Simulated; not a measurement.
**As2Te3 in 2 structures**

2 cells of As2Te3 were relaxed with r2SCAN+rVV10. Computed values for non-magnetic cells; some structures come from databases, others from prototypes and may be hypothetical.

- tetradymite: the symmetry is R-3m (No. 166, trigonal); conventional cell a = 4.044 Å, c = 29.921 Å, 28.25 Å³ an atom. Around As lie 6 Te at 2.83–2.97 Å; around Te lie 3 As at 2.83 Å; around Te lie 6 As at 2.97 Å.
- database C2/m (10 atoms): the symmetry is C2/m (No. 12, monoclinic); a = 14.600 Å, b = 4.024 Å, c = 9.973 Å, β = 94.9° in the conventional setting, 29.19 Å³ an atom. Te is surrounded by 3 As at 2.74–2.99 Å; Te is surrounded by 3 As at 2.64–2.94 Å; Te is surrounded by 3 As at 2.76–2.82 Å; As is surrounded by 6 Te at 2.76–2.99 Å; As is surrounded by 3 Te at 2.64–2.74 Å.

Energies are counted from the lowest cell, each relaxed with the functional named (k spacing about 0.3 1/Å); gaps are on the r2SCAN+rVV10 cells (d direct, i indirect).

| structure | space group | volume (Å³/atom) | E, r2SCAN+rVV10 (meV/atom) | E, PBE-D3(BJ) (meV/atom) | E, PBE-D4 (meV/atom) | gap, r2SCAN (eV) | gap, HSE06 (eV) | gap, PBE0 (eV) |
| --- | --- | --- | --- | --- | --- | --- | --- | --- |
| tetradymite | R-3m | 28.25 | 16 | 0 | 0 | 0.31 i ((0.312, 0.432, 0.432) → (0.318, 0.417, 0.417)) | 0.51 i ((0.312, 0.432, 0.432) → (0.318, 0.417, 0.417)) | 0.84 i ((0.312, 0.432, 0.432) → (0.318, 0.417, 0.417)) |
| database C2/m (10 atoms) | C2/m | 29.19 | 0 | 5 | 2 | 0.54 i (C₂–Y₂ (0.61) → M₂) | 0.77 i (C₂–Y₂ (0.61) → M₂) | 1.24 i (C₂–Y₂ (0.61) → A–Γ (0.40)) |

Among these cells the lowest with r2SCAN+rVV10 is database C2/m (10 atoms), 16 meV an atom below the next, tetradymite. Other structures, not computed here, could lie lower. PBE-D3(BJ) puts tetradymite lowest instead. With PBE-D4 the lowest cells aren't resolved. The start from tetradymite sites, R-3m ended in the same structure as one of these cells.

Against database C2/m (10 atoms) (HSE06 gap 0.77 eV): tetradymite -0.26 eV at -3.2 % volume.

Spin-orbit coupling is left out, which matters wherever the heavy atoms make up the band edges.

Where an edge lies off the special points, it is a point of the mesh or the k point where a search put PBE's edge or least direct gap, reused for the other functionals, whose own edges may lie a little apart.

Coordinates of k points refer to the reciprocal vectors of the primitive cell of the runs.

The meshes of the hybrids are coarse, so their gaps aren't converged to the digits shown.

Run times: 17 timed runs behind this (inputs of 5 to 10 atoms) needed 11 s to 6.3 min of wall time each (median 46 s), on 2 to 4 threads of AMD EPYC 7R13 (Zen 3) or Intel Xeon Platinum 8488C (Sapphire Rapids), plus one NVIDIA H100 GPU for 2 of the runs. For example: PBE band structure (3 runs), 11 to 21 s each on 2 to 4 threads; PBE-D4 relaxation (2 runs), 18 to 46 s each on 2 to 4 threads; r2SCAN+rVV10 relaxation (3 runs), 2.1 to 4.3 min each on 2 to 4 threads; PBE0 single point (2 runs), 2 to 6.3 min each on 2 to 4 threads, plus one NVIDIA H100 GPU for one of the runs. This isn't a like-for-like benchmark. The hosts were shared, so the times are rough. The program was a development build.
